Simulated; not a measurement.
Crystal: CdS.

```
Cd S
1.0
     4.26117    0.00000    0.00000
    -2.13058    3.69028    0.00000
     0.00000    0.00000    5.80417
Cd S
1 1
Direct
  0.00000 0.00000 0.44269
  0.66667 0.33333 0.43431
```

Measurements of this composition are mostly on another form, of space group No. 186.

Program: an electronic-structure code. Alike in all runs: task band structure; potentials or basis all-electron LAPW, scalar-relativistic; no spin polarisation; cell as given; k mesh 7 × 7 × 5; cutoff (eV) 262; smearing fermi-dirac 0.05 eV; basis error allowed 0.001 eV/atom.

Q: Order these runs on this cell by their band gap on the k mesh, lowest first.
A. level PBEsol
B. level LDA
C. level r2SCAN

A: B (1.26 eV), A (1.42 eV), C (1.91 eV).

Timing: 3 timed runs behind this (inputs of 2 atoms) took 2.3 to 2.7 min of wall time each, on one thread of Intel Xeon at 2.5 GHz (Skylake/Cascade Lake). The hosts were shared, and the program was a development build.
